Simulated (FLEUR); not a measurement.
GdB2 under changes of volume

One of the cells (12.420 Å³/atom); the others are scaled copies at fixed shape and fractional positions:

```
Gd B
1.0
     3.30203    0.00000    0.00000
    -1.65102    2.85964    0.00000
     0.00000    0.00000    3.94602
Gd B
1 2
Direct
  0.00000 0.00000 0.00000
  0.33333 0.66667 0.50000
  0.66667 0.33333 0.50000
```

The cell comes from a database or a generator and needn't be the stable form of this composition.

| Quantity | Value |
| --- | --- |
| Program | FLEUR MaX-R8.1 (patched build s14) |
| Functional | PBE |
| Potentials or basis | all-electron |
| Basis | FLAPW |
| Kmax | 4.32 1/bohr |
| k mesh | 9 × 9 × 7 |
| Occupations | fermi-dirac, width 0.05 eV |
| Spin | collinear spin, ferromagnetic start |
| Starting moments | [7.001, 0.0, 0.0] μB |

| volume (Å³/atom) | energy over the lowest point (meV/atom) | moment (μB per cell) |
| --- | --- | --- |
| 11.675 | 20.39 | 7.23 |
| 11.923 | ? | ? |
| 12.172 | 1.72 | 7.22 |
| 12.420 | 0.00 | 7.21 |
| 12.669 | 2.83 | 7.21 |
| 12.917 | 9.79 | 7.20 |
| 13.165 | 20.50 | 7.19 |

Problem. What does the run at 11.923 Å³/atom give?

Solution. Energy over the lowest point 8.43 meV/atom; moment 7.23 μB per cell.

Worked out: A Birch-Murnaghan fit of order 3 (a polynomial in V^(-2/3)) to the other rows has its minimum at 12.39 Å³/atom with B0 = V·E''(V) = 147 GPa and B' = 3.4 at fixed shape and positions, which overstates the stiffness. It gives 8.37 meV/atom at 11.923 Å³/atom, against the run's 8.43. A straight line through the other rows of the moment, of slope -0.0259 μB per Å³/atom, gives 7.23 μB, against the run's 7.23.

Energies are extrapolated to zero smearing.

Caveats: a cell with one magnetic atom can't hold antiferromagnetic order, which such compounds often take; without U or exact exchange the f levels are misplaced, which can shift volumes.

Time and hardware: 7 timed runs behind this (PBE equation of state; inputs of 3 atoms) took 67 to 87 s of wall time each (median 76 s), on one thread of Intel Xeon 6975P-C (Granite Rapids). Launch command: `inpgen -f crystal.txt -profile fastHighL; fleur`. The hosts were shared with other jobs, which can slow a run.
